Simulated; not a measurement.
**Cs3Bi, one cell by several methods**

```
Cs Bi
1.0
     0.00000    4.69659    4.69659
     4.69659    0.00000    4.69659
     4.69659    4.69659    0.00000
Cs Bi
3 1
Direct
  0.25000 0.25000 0.25000
  0.75000 0.75000 0.75000
  0.50000 0.50000 0.50000
  0.00000 0.00000 0.00000
```

Atoms are numbered in the order listed.

Conventional cell: a = 9.393 Å, b = 9.393 Å, c = 9.393 Å, α = 90.00°, β = 90.00°, γ = 90.00°. Cs (atom 1) has 4 Cs at 4.07 Å and 4 Bi at 4.07 Å as nearest neighbours. Cs (atom 3) is surrounded by 8 Cs at 4.07 Å. Bi (atom 4) is surrounded by 8 Cs at 4.07 Å.

Structure from Materials Project entry mp-635413 (possibly hypothetical), not relaxed further.

Spin–orbit coupling is left out, though it moves levels of the heavy atoms by tenths of an eV or more.

All numbers are computed: DFT, r2SCAN, PAW with the program's default frozen-core files, scalar-relativistic; DFT, r2SCAN, all-electron PAW with datasets made for the crystal, scalar-relativistic; DFT, r2SCAN, all-electron LAPW, scalar-relativistic.

For PAW: a Γ-centred 8×8×8 k mesh, Fermi–Dirac smearing of 0.03 eV, cutoff 500 eV, no spin polarisation; the PAW files were made with PBE, and the program remakes their frozen cores for this functional. The crystal-made all-electron datasets (AE datasets) take a cutoff of 300 eV at this cell. LAPW targets a basis error of 0.5 meV/atom. The runs share mesh, smearing and spin set-up. Plane-wave (PAW) pressures include the program's estimate of the Pulay term.

Stress and pressure are positive in compression.

Levels count from the top of the valence band.

```tsv
quantity	PAW	AE datasets	LAPW
pressure (GPa)	-0.08	-0.08	-0.08
band gap (eV)	0.781	0.779	0.779
highest filled level at X (eV)	0.000	0.000	0.000
lowest empty level at X (eV)	1.457	1.456	1.456
highest filled level at Γ (eV)	-0.372	-0.372	-0.372
lowest empty level at Γ (eV)	0.781	0.779	0.779
highest filled level at K (eV)	-0.190	-0.190	-0.190
lowest empty level at K (eV)	1.854	1.854	1.854
```

PAW's pressure differs from the LAPW value by about 0.01 GPa or less. Datasets made for the crystal and LAPW share parts of one code, so their agreement isn't an independent check.

Time and hardware: 3 timed runs behind this (inputs of 4 atoms) took 49 s to 2.3 min of wall time each, on one thread of Intel Xeon 6975P-C (Granite Rapids). Launch command: `dft run input.yaml --threads 1 --pin off --max-ram 4096MiB --backend cpu --events-out ev --progress --plain --runs-dir out`. The hosts were shared, so the times are rough. The program was a development build.
